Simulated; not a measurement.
**Relaxation of InAs**

All numbers below come from an electronic-structure code, DFT PBEsol, scalar-relativistic, plane waves, PAW. (420 eV cutoff, 12×12×8 k-mesh, Gaussian smearing of 0.10 eV, no spin polarisation)

What was changed: strain along c alone, the other axes held, atoms relaxed: +1.5 %.

Command:

```bash
dft run input.yaml --threads 1 --pin off --max-ram 2560MiB --backend cpu --events-out ev --progress --plain --runs-dir out
```

Input:

```yaml
crystal:
  lattice:
    - [4.2945604577, 0.0, 0.0]
    - [-2.1472802288, 3.7191984544, 0.0]
    - [0.0, 0.0, 7.163579188]
  atoms:
    - { symbol: In, position: [0.6666666667, 0.3333333333, 0.5005501472] }
    - { symbol: In, position: [0.3333333333, 0.6666666667, 0.0005501472] }
    - { symbol: As, position: [0.6666666667, 0.3333333333, 0.8749498528] }
    - { symbol: As, position: [0.3333333333, 0.6666666667, 0.3749498528] }
basis:
  ecutwfc: 420
kpoints:
  mp_grid: { grid: [12, 12, 8] }
hamiltonian:
  xc: pbesol
scf:
  occupations: { method: gaussian, width: 0.1 }
output:
  forces: true
  stress: true
  eigenvalues: true
relax:
  adjacent_minimum: "off"
  f_tol: 0.008
  max_steps: 40
```

F is the free energy.

Steps:

```tsv
step	F − F(1) (eV)	largest force component (eV/Å)
1	0.0000	0.106
2	-0.0012	0.061
3	-0.0017	0.001
4	-0.0017	0.001
```

Relaxed structure:

```yaml
crystal:
  lattice:
    - [4.29456, 0.00000, 0.00000]
    - [-2.14728, 3.71920, 0.00000]
    - [0.00000, 0.00000, 7.16358]
  atoms:
    - { symbol: In, position: [0.66667, 0.33333, 0.50167] }
    - { symbol: In, position: [0.33333, 0.66667, 0.00167] }
    - { symbol: As, position: [0.66667, 0.33333, 0.87383] }
    - { symbol: As, position: [0.33333, 0.66667, 0.37383] }
```

The structure is hexagonal, space group P6_3mc (No. 186). The conventional cell has a = 4.295 Å, b = 4.295 Å, c = 7.164 Å, α = 90.00°, β = 90.00°, γ = 120.00°. Around In (site symmetry 3m) lie 4 As at 2.64 to 2.67 Å. As (site symmetry 3m) is surrounded by 4 In at 2.64 to 2.67 Å.

The run converged. It took 73 s on 1 thread of Intel(R) Xeon(R) Platinum 8488C (Sapphire Rapids), on a shared host, peak memory 0.62 GiB.